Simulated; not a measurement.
**From the elastic tensor of LiZn to moduli and sound speeds**

The calculation used an electronic-structure code, DFT PBEsol, scalar-relativistic, plane waves, PAW. Settings: 420 eV plane-wave cutoff, Γ-centred 12×12×12 mesh, Fermi-Dirac smearing of 0.15 eV. No spin polarisation.

It takes space group Fd-3m (No. 227, cubic). The conventional cell has a = 6.059 Å, b = 6.059 Å, c = 6.059 Å, α = 90.00°, β = 90.00°, γ = 90.00°. Around Li (site symmetry -43m) lie 4 Li at 2.62 Å and 4 Zn at 2.62 Å. Zn (site symmetry -43m) has 4 Li at 2.62 Å and 4 Zn at 2.62 Å as nearest neighbours.

In a metal, frequencies and elastic constants depend on the k mesh and the smearing, soft modes and shear constants most.

Relaxed-ion constants (GPa, on the Cartesian axes of the calculation):
```
64.6 39.0 39.0  0.0  0.0  0.0
39.0 64.6 39.0  0.0  0.0  0.0
39.0 39.0 64.6  0.0  0.0  0.0
 0.0  0.0  0.0 51.4  0.0  0.0
 0.0  0.0  0.0  0.0 51.4  0.0
 0.0  0.0  0.0  0.0  0.0 51.4
```

Density 4.319 g/cm³; 4 atoms in 55.61 Å³.

The values that follow are for a polycrystal of randomly turned grains, by Hill's mean where one number stands. In a crystal this anisotropic the Voigt and Reuss bounds lie far apart, so Hill's mean and the sound speeds and Debye temperature from it are rough.

With S = C⁻¹: B_V = (C11+C22+C33+2(C12+C13+C23))/9, G_V = (C11+C22+C33−C12−C13−C23+3(C44+C55+C66))/15, 1/B_R = S11+S22+S33+2(S12+S13+S23), 15/G_R = 4(S11+S22+S33−S12−S13−S23)+3(S44+S55+S66); Hill is their mean. Then v_l = √((B+4G/3)/ρ), v_t = √(G/ρ), v_m = [(2/v_t³+1/v_l³)/3]^(−1/3) and Θ = (ħ/k_B)·v_m·(6π²n/V)^(1/3) for n atoms in the volume V; E = 9BG/(3B+G), ν = (3B−2G)/(2(3B+G)) and A^U = 5G_V/G_R + B_V/B_R − 6.

```json
{
  "Bulk modulus, Voigt / Reuss / Hill": "47.5 / 47.5 / 47.5 GPa",
  "Shear modulus, Voigt / Reuss / Hill": "36.0 / 23.3 / 29.6 GPa",
  "Young's modulus": "74 GPa",
  "Poisson ratio": "0.242",
  "Pugh ratio B/G": "1.60 (under 1.75, the rule of thumb for brittle)",
  "Universal anisotropy index": "2.71",
  "Longitudinal and transverse sound speeds": "4490 and 2620 m/s",
  "Debye temperature from the mean sound speed": "360 K"
}
```

Cost: 1 run of about 2.8 core-minutes, on Arm Neoverse V1 (shared hosts).